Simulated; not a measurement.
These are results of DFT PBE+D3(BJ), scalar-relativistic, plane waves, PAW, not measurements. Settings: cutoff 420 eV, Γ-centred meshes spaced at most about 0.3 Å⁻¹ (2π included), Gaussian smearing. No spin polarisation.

All energies are static (0 K, no zero-point motion).

Compare these two cells of HgI₂, each relaxed at this level.

A.

Space group P-6m2 (No. 187). a = 4.158 Å, b = 4.158 Å, c = 7.920 Å, α = 90.00°, β = 90.00°, γ = 120.00°
| atom | site | symmetry | x | y | z |
| --- | --- | --- | --- | --- | --- |
| Hg | 1a | -6m2 | 0.0000 | 0.0000 | 0.0000 |
| I | 2h | 3m. | 0.3333 | 0.6667 | 0.7578 |

B.

Space group Cmc2_1 (No. 36). a = 4.563 Å, b = 7.487 Å, c = 13.574 Å, α = 90.00°, β = 90.00°, γ = 90.00°
| atom | site | symmetry | x | y | z |
| --- | --- | --- | --- | --- | --- |
| Hg | 4a | m.. | 0.5000 | 0.1513 | 0.9963 |
| I | 4a | m.. | 0.5000 | 0.4107 | 0.8598 |
| I | 4a | m.. | 0.5000 | 0.8913 | 0.1321 |

Task: Which is lower in energy, and by how much?

Result: B is lower, by 167 meV/atom. A has space group P-6m2 (No. 187), 39.5 Å³/atom and a gap of 0.55 eV on its mesh; B has space group Cmc2_1 (No. 36), 38.6 Å³/atom and a gap of 1.70 eV. Counting I atoms around Hg (those within 1.25 times the shortest such distance or 1.15 times the sum of covalent radii), A has Hg 6 and B has Hg 2. In A, around Hg lie 6 I at 3.07 Å; I has 3 Hg at 3.07 Å. In B, Hg has 2 I at 2.68 Å; around I on its first site lies 1 Hg at 2.68 Å; around I on its second site lies 1 Hg at 2.68 Å. Origin: A, invented; B, reached from a cell as deposited in COD. The lowest form computed isn't among them: it has space group P4_2/nmc (No. 137), 40.2 Å³/atom, is reached from a cell as deposited in COD and lies 9 meV/atom below the best shown.

These runs have no spin–orbit coupling, which can matter for Hg and I. Kohn–Sham gaps at this level usually fall short of measured ones. The missing spin–orbit coupling can work the other way here. Cells relaxed within their symmetry can be saddle points. Some structure types and database cells were kept out of the candidates from the start, so a known form may be missing.
